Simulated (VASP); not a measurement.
# BaZrO3 (Pm-3m) in VASP: settings compared

The runs below take BaZrO3 through relaxation of cell and atoms, with PBEsol, LDA.

Program: VASP 6.6.1. These are calculated values, not measurements. Logs are shortened: lines on timing, memory, paths and dates and some standing lists are left out, and cuts for length are marked.

### Step 1. The crystal as given

The structure is cubic, space group Pm-3m (No. 221). The conventional cell has a = 4.191 Å, b = 4.191 Å, c = 4.191 Å, α = 90.00°, β = 90.00°, γ = 90.00°. Ba (site symmetry m-3m) is surrounded by 12 O at 2.96 Å. Around Zr (site symmetry m-3m) lie 6 O at 2.10 Å. O (site symmetry 4/mmm) is surrounded by 2 Zr at 2.10 Å.

### Step 2. Relaxation of cell and atoms, PBEsol

File INCAR:

```
PREC = Accurate ; ENCUT = 600
EDIFF = 1E-6 ; ISMEAR = 0
SIGMA = 0.03 ; LREAL = F
LASPH = T ; NELM = 80
ALGO = Normal ; ISIF = 3
LWAVE = F ; LCHARG = F
GGA = PS ; IBRION = 2
NSW = 90 ; EDIFFG = -0.01
KPAR = 4
```

File KPOINTS:

```
regular mesh
0
Gamma
  6 6 6
```

File POSCAR:

```
BaZrO3
1.0
    4.1913400000      0.0000000000      0.0000000000
    0.0000000000      4.1913400000      0.0000000000
    0.0000000000      0.0000000000      4.1913400000
Ba Zr O
1 1 3
Direct
    0.0000000000      0.0000000000      0.0000000000
    0.5000000000      0.5000000000      0.5000000000
    0.0000000000      0.5000000000      0.5000000000
    0.5000000000      0.0000000000      0.5000000000
    0.5000000000      0.5000000000      0.0000000000
```

Potentials or basis: VASP PAW PBE potentials, release 64 (Ba_sv, Zr_sv, O).

Run with:

```
$ cat potpaw_PBE.64/Ba_sv/POTCAR potpaw_PBE.64/Zr_sv/POTCAR potpaw_PBE.64/O/POTCAR > POTCAR
$ mpirun -np 4 vasp_std > vasp.out
```

OUTCAR:

```text
PREC = Accurate
   ENCUT = 600
   EDIFF = 1E-6
   ISMEAR = 0
   LREAL = F
   LASPH = T
   NELM = 80
   ISIF = 3
   GGA = PS
   IBRION = 2
   NSW = 90
   EDIFFG = -0.01

 ion  position               nearest neighbor table
   1  0.000  0.000  0.000-   3 2.96   4 2.96   5 2.96   3 2.96   4 2.96   3 2.96   5 2.96   3 2.96
                             4 2.96   5 2.96   4 2.96   5 2.96   2 3.63   2 3.63   2 3.63   2 3.63
   2  0.500  0.500  0.500-   3 2.10   4 2.10   5 2.10   5 2.10   4 2.10   3 2.10   1 3.63   1 3.63
                             1 3.63   1 3.63   1 3.63   1 3.63   1 3.63   1 3.63
   3  0.000  0.500  0.500-   2 2.10   2 2.10   1 2.96   1 2.96   1 2.96   1 2.96
   4  0.500  0.000  0.500-   2 2.10   2 2.10   1 2.96   1 2.96   1 2.96   1 2.96
   5  0.500  0.500  0.000-   2 2.10   2 2.10   1 2.96   1 2.96   1 2.96   1 2.96

  LATTYP: Found a simple cubic cell.
 ALAT       =     4.1913400000

  Lattice vectors:

 A1 = (   4.1913400000,   0.0000000000,   0.0000000000)
 A2 = (   0.0000000000,   4.1913400000,   0.0000000000)
 A3 = (   0.0000000000,   0.0000000000,   4.1913400000)

Analysis of symmetry for initial positions (statically):
=====================================================================
 Subroutine PRICEL returns:
 Original cell was already a primitive cell.

 Routine SETGRP: Setting up the symmetry group for a
 simple cubic supercell.

 Subroutine GETGRP returns: Found 48 space group operations
 (whereof 48 operations were pure point group operations)
 out of a pool of 48 trial point group operations.

The static configuration has the point symmetry O_h .

Analysis of symmetry for dynamics (positions and initial velocities):
=====================================================================
 Subroutine PRICEL returns:
 Original cell was already a primitive cell.

 Routine SETGRP: Setting up the symmetry group for a
 simple cubic supercell.

 Subroutine GETGRP returns: Found 48 space group operations
 (whereof 48 operations were pure point group operations)
 out of a pool of 48 trial point group operations.

The dynamic configuration has the point symmetry O_h .

 Subroutine INISYM returns: Found 48 space group operations
 (whereof 48 operations are pure point group operations),
 and found     1 'primitive' translations

----------------------------------------------------------------------------------------

                                     Primitive cell

  volume of cell :      73.6307

  direct lattice vectors                    reciprocal lattice vectors
     4.191340000  0.000000000  0.000000000     0.238587182  0.000000000  0.000000000
     0.000000000  4.191340000  0.000000000     0.000000000  0.238587182  0.000000000
     0.000000000  0.000000000  4.191340000     0.000000000  0.000000000  0.238587182

  length of vectors
     4.191340000  4.191340000  4.191340000     0.238587182  0.238587182  0.238587182

  position of ions in fractional coordinates (direct lattice)
     0.000000000  0.000000000  0.000000000
     0.500000000  0.500000000  0.500000000
     0.000000000  0.500000000  0.500000000
     0.500000000  0.000000000  0.500000000
     0.500000000  0.500000000  0.000000000

  ion indices of the primitive-cell ions
   primitive index   ion index
                 1           1
                 2           2
                 3           3
                 4           4
                 5           5

----------------------------------------------------------------------------------------

 KPOINTS: regular mesh

Automatic generation of k-mesh.
 Grid dimensions read from file:
 generate k-points for:    6    6    6

 Generating k-lattice:

  Cartesian coordinates                     Fractional coordinates (reciprocal lattice)
     0.039764530  0.000000000  0.000000000     0.166666667  0.000000000  0.000000000
     0.000000000  0.039764530  0.000000000     0.000000000  0.166666667  0.000000000
     0.000000000  0.000000000  0.039764530     0.000000000  0.000000000  0.166666667

  Length of vectors
     0.039764530  0.039764530  0.039764530

  Shift w.r.t. Gamma in fractional coordinates (k-lattice)
     0.000000000  0.000000000  0.000000000

 Subroutine IBZKPT returns following result:
 ===========================================

 Found     20 irreducible k-points:

 Following reciprocal coordinates:
            Coordinates               Weight
  0.000000  0.000000  0.000000      1.000000
  0.166667  0.000000  0.000000      6.000000
  0.333333  0.000000  0.000000      6.000000
  0.500000  0.000000  0.000000      3.000000
  0.166667  0.166667  0.000000     12.000000
  0.333333  0.166667  0.000000     24.000000
[... 12 lines left out ...]
  0.500000  0.500000  0.333333      6.000000
  0.500000  0.500000  0.500000      1.000000
   k-points           NKPTS =     20   k-points in BZ     NKDIM =     20   number of bands    NBANDS=     24
   number of dos      NEDOS =    301   number of ions     NIONS =      5
   total plane-waves  NPLWV =  46656
   dimension x,y,z NGX =    36 NGY =   36 NGZ =   36
   dimension x,y,z NGXF=    72 NGYF=   72 NGZF=   72
   ions per type =               1   1   3
   NGX,Y,Z   is equivalent  to a cutoff of  14.28, 14.28, 14.28 a.u.
   NGXF,Y,Z  is equivalent  to a cutoff of  28.56, 28.56, 28.56 a.u.
 SYSTEM =  unknown system
   PREC   = accura    normal or accurate (medium, high low for compatibility)
   ISTART =      0    job   : 0-new  1-cont  2-samecut
   ICHARG =      2    charge: 1-file 2-atom 10-const
   ISPIN  =      1    spin polarized calculation?
   LNONCOLLINEAR =      F non collinear calculations
   LSORBIT =      F    spin-orbit coupling
   LASPH  =      T    aspherical Exc in radial PAW
   ENCUT  =  600.0 eV  44.10 Ry    6.64 a.u.   8.37  8.37  8.37*2*pi/ulx,y,z
   NELM   =     80;   NELMIN=  2; NELMDL= -5     # of ELM steps
   EDIFF  = 0.1E-05   stopping-criterion for ELM
   LREAL  =      F    real-space projection
   EDIFFG = -.1E-01   stopping-criterion for IOM
   NSW    =     90    number of steps for IOM
   IBRION =      2    ionic relax: 0-MD 1-quasi-New 2-CG
   NFREE  =      1    steps in history (QN), initial steepest desc. (CG)
   ISIF   =      3    stress and relaxation
   ISYM   =      2    0-nonsym 1-usesym 2-fastsym
   POTIM  = 0.5000    time-step for ionic-motion
   TEBEG  =    0.0;   TEEND  =   0.0 temperature during run
   PSTRESS=    0.0 pullay stress
   NELECT =      40.0000    total number of electrons
   NUPDOWN=      -1.0000    fix difference up-down
   EMIN   =  10.00;   EMAX   =-10.00  energy-range for DOS
   EFERMI =   0.00;   METHOD = LEGACY
   ISMEAR =     0;   SIGMA  =   0.03  broadening in eV -4-tet -1-fermi 0-gaus
   EFERMI_NEDOS =   21; number of points for ismear=-14 and -15
   IALGO  =     38    algorithm
   IMIX   =      4    mixing-type and parameters
     AMIX     =   0.40;   BMIX     =  1.00
     AMIX_MAG =   1.60;   BMIX_MAG =  1.00
  volume/ion in A,a.u.               =      14.73        99.38
  Fermi-wavevector in a.u.,A,eV,Ry     =   1.335802  2.524299 24.277770  1.784366
  Thomas-Fermi vector in A             =   2.464478
   LORBIT       =      0    0 simple, 1 ext, 2 COOP (PROOUT), +10 PAW based schemes
   GGA     = PS    functional components
   LHFCALC =     F    Hartree Fock is set to
   AEXX    =    0.0000 exact exchange contribution
   IVDW    =     0    specifies the selected vdW correction
   LEPSILON=     F    determine dielectric tensor
   LRPA    =     F    only Hartree local field effects (RPA)
 conjugate gradient relaxation of ions
 non-spin polarized calculation
 Gauss-broadening in eV      SIGMA  =   0.03
  energy-cutoff  :      600.00
  volume of cell :       73.63
 maximum number of plane-waves:      2517
 NGX is ok and might be reduce to    36
   NGX = 17   NGY = 17   NGZ = 17

--------------------------------------- Ionic step        1  -------------------------------------------

 number of electron      40.0000010 magnetization

 Free energy of the ion-electron system (eV)
  ---------------------------------------------------
  ext. energy  EPLUGINS =         0.00000000
  ---------------------------------------------------
  free energy    TOTEN  =       -43.62947994 eV

  energy without entropy =      -43.62947994  energy(sigma->0) =      -43.62947994

------------------------ aborting loop because EDIFF is reached ----------------------------------------

  FORCE on cell =-STRESS in cart. coord.  units (eV):
  Direction    XX          YY          ZZ          XY          YZ          ZX
  --------------------------------------------------------------------------------------
  -------------------------------------------------------------------------------------
  Total       -0.1060226     -0.1060226     -0.1060226     -0.0000000      0.0000000     -0.0000000
  in kB       -2.3070140     -2.3070140     -2.3070140     -0.0000000      0.0000000     -0.0000000
  external PRESSURE =      -2.3070140 kB  Pullay stress =       0.0000000 kB
[... 63 lines left out ...]
  energy  without entropy=      -43.6294495824  energy(sigma->0) =      -43.62944958

--------------------------------------- Ionic step        3  -------------------------------------------

 number of electron      40.0000009 magnetization

 Free energy of the ion-electron system (eV)
  ---------------------------------------------------
  ext. energy  EPLUGINS =         0.00000000
  ---------------------------------------------------
  free energy    TOTEN  =       -43.62955371 eV

  energy without entropy =      -43.62955371  energy(sigma->0) =      -43.62955371

 E-fermi :   3.8931     XC(G=0): -11.0286

 val. band max:        3.6430939656   @ k =   0.5000   0.5000   0.5000
 cond. band min:       6.7535834158   @ k =   0.0000   0.0000   0.0000
 fundamental gap:      3.1104894502
 Fermi energy:         3.8930560093

 k-point     1 :       0.0000    0.0000    0.0000
  band No.  band energies     occupation
      1     -43.2235      2.00000
      2     -21.5921      2.00000
      3     -21.4357      2.00000
      4     -21.4357      2.00000
      5     -21.4357      2.00000
      6     -12.6485      2.00000
[... 561 lines left out ...]
  FREE ENERGIE OF THE ION-ELECTRON SYSTEM (eV)
  ---------------------------------------------------
  free  energy   TOTEN  =       -43.6295537061 eV

  energy  without entropy=      -43.6295537061  energy(sigma->0) =      -43.62955371

 reached required accuracy - stopping structural energy minimisation
```

Wall time 20 s (4 MPI ranks of AMD EPYC 9R45 (Zen 5), shared host); peak memory 0.22 GiB.

What came out:

```
Free energy                            : -43.6296 eV
Relaxed volume                         : 14.71 Å³/atom
Relaxed cell                           : a = 4.189 Å, b = 4.189 Å, c = 4.189 Å, α = 90.00°, β = 90.00°, γ = 90.00°
Space group after relaxing (to 0.05 Å) : Pm-3m (No. 221)
Energy gained by relaxing              : 0.0 meV/atom
Ionic steps                            : 3
Pressure after relaxing                : 0.0 GPa
Band gap on the k mesh                 : 3.11 eV, indirect (least direct gap 3.33 eV)
```

Final structure:
```
CELL_PARAMETERS angstrom
4.18937 0.00000 0.00000
0.00000 4.18937 0.00000
0.00000 0.00000 4.18937
ATOMIC_POSITIONS crystal
Ba 0.00000 0.00000 0.00000
Zr 0.50000 0.50000 0.50000
O 0.00000 0.50000 0.50000
O 0.50000 0.00000 0.50000
O 0.50000 0.50000 0.00000
```

Caveat: the PAW data sets were made with another functional, which shifts forces and pressure a little; spin-orbit coupling is left out, which moves the levels of the heavy elements. A hybrid or GW would open this gap; PBEsol tends to underestimate it.

### Step 3. Relaxation of cell and atoms, PBEsol

File INCAR:

```
PREC = Accurate ; ENCUT = 600
EDIFF = 1E-7 ; ISMEAR = 0
SIGMA = 0.03 ; LREAL = F
LASPH = T ; NELM = 80
ALGO = Normal ; ISIF = 3
LWAVE = F ; LCHARG = F
GGA = PS ; IBRION = 2
NSW = 90 ; EDIFFG = -0.005
KPAR = 4
```

KPOINTS is that of step 2.

File POSCAR:

```
BaZrO3                                  
1.0
    4.1893664087     -0.0000000000     -0.0000000000
   -0.0000000000      4.1893664087      0.0000000000
    0.0000000000      0.0000000000      4.1893664087
  Ba              Zr              O             
     1     1     3
Direct
     0.0000000000000000    0.0000000000000000    0.0000000000000000
     0.5000000000000000    0.5000000000000000    0.5000000000000000
     0.0000000000000000    0.5000000000000000    0.5000000000000000
     0.5000000000000000    0.0000000000000000    0.5000000000000000
     0.5000000000000000    0.5000000000000000    0.0000000000000000
```

Potentials or basis: VASP PAW PBE potentials, release 64 (Ba_sv, Zr_sv, O).

Run with:

```
$ cat potpaw_PBE.64/Ba_sv/POTCAR potpaw_PBE.64/Zr_sv/POTCAR potpaw_PBE.64/O/POTCAR > POTCAR
$ mpirun -np 4 vasp_std > vasp.out
```

Run time: 9.8 s. Hardware: 4 MPI ranks of AMD EPYC 9R45 (Zen 5), shared host; peak memory 0.21 GiB.

The run converged. Its results:

| Quantity | Value |
| --- | --- |
| Free energy | -43.6293 eV |
| Pressure after relaxing | 0.0 GPa |
| Band gap on the k mesh | 3.11 eV, indirect (least direct gap 3.33 eV) |

Final structure:
```cif
data_structure
_symmetry_space_group_name_H-M 'P 1'
_symmetry_Int_Tables_number 1
_cell_length_a 4.1894
_cell_length_b 4.1894
_cell_length_c 4.1894
_cell_angle_alpha 90.000
_cell_angle_beta 90.000
_cell_angle_gamma 90.000
_cell_volume 73.53
loop_
_atom_site_label
_atom_site_type_symbol
_atom_site_fract_x
_atom_site_fract_y
_atom_site_fract_z
_atom_site_occupancy
Ba1 Ba 0.00000 0.00000 0.00000 1
Zr1 Zr 0.50000 0.50000 0.50000 1
O1 O 0.00000 0.50000 0.50000 1
O2 O 0.50000 0.00000 0.50000 1
O3 O 0.50000 0.50000 0.00000 1
```

Levels at points of the mesh, in eV from the valence-band top:
```
           k point  band 17  band 18  band 19  band 20  band 21  band 22  band 23  band 24
(0.00, 0.00, 0.00)    -1.00    -0.22    -0.22    -0.22     3.11     3.11     3.11     4.55
(0.50, 0.00, 0.00)    -1.76    -1.72    -0.45    -0.45     3.57     5.70     5.70     6.37
(0.50, 0.50, 0.00)    -0.94    -0.94    -0.79    -0.08     5.66     5.66     6.43     6.46
(0.50, 0.50, 0.50)    -2.56     0.00     0.00     0.00     5.91     5.91     5.91     7.01
```

Caveat: the relaxation stopped at its first step, so nothing moved; the PAW data sets were made with another functional, which shifts forces and pressure a little; spin-orbit coupling is left out, which moves the levels of the heavy elements. A k mesh can miss the band edges.

### Step 4. Relaxation of cell and atoms, LDA

File INCAR:

```
SYSTEM = BaZrO3
  PREC = Accurate
  ENCUT = 600
  EDIFF = 1E-6
  ISMEAR = 0
  SIGMA = 0.03
  LREAL = .FALSE.
  LASPH = .TRUE.
  NELM = 80
  ALGO = Normal
  ISIF = 3
  LWAVE = .FALSE.
  LCHARG = .FALSE.
  GGA = CA
  IBRION = 2
  NSW = 90
  EDIFFG = -0.01
```

File KPOINTS:

```
Automatic mesh
0
G
  6 6 6
  0 0 0
```

File POSCAR:

```
BaZrO3
1.0
    4.1913400000      0.0000000000      0.0000000000
    0.0000000000      4.1913400000      0.0000000000
    0.0000000000      0.0000000000      4.1913400000
Ba Zr O
1 1 3
Direct
    0.0000000000      0.0000000000      0.0000000000
    0.5000000000      0.5000000000      0.5000000000
    0.0000000000      0.5000000000      0.5000000000
    0.5000000000      0.0000000000      0.5000000000
    0.5000000000      0.5000000000      0.0000000000
```

Potentials or basis: VASP PAW LDA potentials, release 64 (Ba_sv, Zr_sv, O).

Run with:

```
$ cat potpaw_LDA.64/Ba_sv/POTCAR potpaw_LDA.64/Zr_sv/POTCAR potpaw_LDA.64/O/POTCAR > POTCAR
$ mpirun -np 1 vasp_std > vasp.out
```

It took 2 min on 1 thread of Intel Xeon Platinum 8375C at 2.90GHz (Ice Lake), shared host; peak memory 0.21 GiB.

The run converged. Its results:

- Free energy: -45.7518 eV
- Relaxed volume: 14.38 Å³/atom
- Relaxed cell: a = 4.158 Å, b = 4.158 Å, c = 4.158 Å, α = 90.00°, β = 90.00°, γ = 90.00°
- Space group after relaxing (to 0.05 Å): Pm-3m (No. 221)
- Energy gained by relaxing: 4.5 meV/atom
- Ionic steps: 3
- Pressure after relaxing: 0.0 GPa
- Band gap on the k mesh: 3.12 eV, indirect (least direct gap 3.31 eV)

Step by step:
```
step  energy change (eV)  largest force (eV/Å)  pressure (GPa)  volume (Å³)
   1              0.0000                0.0000           -4.00        73.63
   2              0.0125                0.0000            5.51        69.78
   3             -0.0224                0.0000           -0.03        71.88
```

Final structure:
```
CELL_PARAMETERS angstrom
4.15793 0.00000 0.00000
0.00000 4.15793 0.00000
0.00000 0.00000 4.15793
ATOMIC_POSITIONS crystal
Ba 0.00000 0.00000 0.00000
Zr 0.50000 0.50000 0.50000
O 0.00000 0.50000 0.50000
O 0.50000 0.00000 0.50000
O 0.50000 0.50000 0.00000
```

Levels at points of the mesh, in eV from the valence-band top:
```csv
k point,band 18,band 19,band 20,band 21,band 22,band 23
"(0.00, 0.00, 0.00)",-0.19,-0.19,-0.19,3.12,3.12,3.12
"(0.50, 0.00, 0.00)",-1.80,-0.41,-0.41,3.60,5.81,5.81
"(0.50, 0.50, 0.00)",-0.93,-0.72,-0.08,5.78,5.78,6.53
"(0.50, 0.50, 0.50)",0.00,0.00,0.00,6.01,6.01,6.01
```

Caveat: spin-orbit coupling is left out, which moves the levels of the heavy elements. LDA usually gives volumes a few per cent too small.

### Step 5. Relaxation of cell and atoms, LDA

This run uses another cell than the first one, of 14.38 Å³/atom, 0.976 times its volume.

Edit INCAR of step 4 so:

```diff
@@ -3,3 +3,3 @@
   ENCUT = 600
-  EDIFF = 1E-6
+  EDIFF = 1E-7
   ISMEAR = 0
@@ -16,2 +16,2 @@
   NSW = 90
-  EDIFFG = -0.01
+  EDIFFG = -0.005
```

KPOINTS is that of step 4.

File POSCAR:

```
BaZrO3                                  
1.0
    4.1579271847      0.0000000000      0.0000000000
    0.0000000000      4.1579271847      0.0000000000
    0.0000000000      0.0000000000      4.1579271847
  Ba              Zr              O             
     1     1     3
Direct
     0.0000000000000000    0.0000000000000000    0.0000000000000000
     0.5000000000000000    0.5000000000000000    0.5000000000000000
     0.0000000000000000    0.5000000000000000    0.5000000000000000
     0.5000000000000000    0.0000000000000000    0.5000000000000000
     0.5000000000000000    0.5000000000000000    0.0000000000000000
```

Run with:

```
$ cat potpaw_LDA.64/Ba_sv/POTCAR potpaw_LDA.64/Zr_sv/POTCAR potpaw_LDA.64/O/POTCAR > POTCAR
$ mpirun -np 1 vasp_std > vasp.out
```

Wall time 52 s (1 thread of Intel Xeon Platinum 8375C at 2.90GHz (Ice Lake), shared host); peak memory 0.2 GiB.

Results (log left out):

| Quantity | Value |
| --- | --- |
| Free energy | -45.7484 eV |
| Pressure after relaxing | 0.0 GPa |
| Band gap on the k mesh | 3.12 eV, indirect (least direct gap 3.31 eV) |

Final structure:
```cif
data_structure
_symmetry_space_group_name_H-M 'P 1'
_symmetry_Int_Tables_number 1
_cell_length_a 4.1579
_cell_length_b 4.1579
_cell_length_c 4.1579
_cell_angle_alpha 90.000
_cell_angle_beta 90.000
_cell_angle_gamma 90.000
_cell_volume 71.88
loop_
_atom_site_label
_atom_site_type_symbol
_atom_site_fract_x
_atom_site_fract_y
_atom_site_fract_z
_atom_site_occupancy
Ba1 Ba 0.00000 0.00000 0.00000 1
Zr1 Zr 0.50000 0.50000 0.50000 1
O1 O 0.00000 0.50000 0.50000 1
O2 O 0.50000 0.00000 0.50000 1
O3 O 0.50000 0.50000 0.00000 1
```

Levels at points of the mesh, in eV from the valence-band top:
| k point | band 18 | band 19 | band 20 | band 21 | band 22 | band 23 |
| --- | --- | --- | --- | --- | --- | --- |
| (0.00, 0.00, 0.00) | -0.19 | -0.19 | -0.19 | 3.12 | 3.12 | 3.12 |
| (0.50, 0.00, 0.00) | -1.80 | -0.41 | -0.41 | 3.60 | 5.81 | 5.81 |
| (0.50, 0.50, 0.00) | -0.93 | -0.72 | -0.08 | 5.78 | 5.78 | 6.53 |
| (0.50, 0.50, 0.50) | 0.00 | 0.00 | 0.00 | 6.01 | 6.01 | 6.01 |

Caveat: the relaxation stopped at its first step, so nothing moved; spin-orbit coupling is left out, which moves the levels of the heavy elements.
